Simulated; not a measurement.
## ZrCl$_{2}$ (R3m), axial (c/a) deformation path

Level of theory: DFT PBEsol, scalar-relativistic, plane waves, PAW. Settings: plane waves to 420 eV, k-mesh 12×12×12 (Γ-centred), Gaussian smearing 0.05 eV. No spin polarisation. Energies are free energies at this smearing, counted from the undisturbed cell; pressure is positive in compression.

The undisturbed cell (as given, not relaxed at this level; it stands at -1.0 GPa, and it needn't be the usual structure):

```
Zr Cl
1.0
     1.69100    0.97630    6.46000
    -1.69100    0.97630    6.46000
     0.00000   -1.95260    6.46000
Zr Cl
1 2
Direct
  0.00000 0.00000 0.00000
  0.57900 0.57900 0.57900
  0.75400 0.75400 0.75400
```

The cell holds layers and no dispersion correction was added, so their binding is poorly described.

At fixed volume and fractional coordinates, lengths along (0.000, 0.000, 1.000) are scaled against those across it; ρ is that ratio over its starting value.

| ρ | ΔE (meV/atom) | pressure (GPa) | gap on the mesh (eV) |
| --- | --- | --- | --- |
| 0.850 | 104.0 | -0.9 | 0.88 |
| 0.920 | 30.2 | -1.1 | 1.07 |
| 1.000 | 0.0 | -1.0 | 0.90 |
| 1.100 | 28.3 | -0.7 | 0.49 |
| 1.200 | 122.0 | -0.1 | 0.14 |

Run times: 5 of the runs behind this (PBEsol single point; inputs of 3 atoms) took 17 to 20 s of wall time each (median 18 s), on one thread (processor not recorded). The program was a development build.
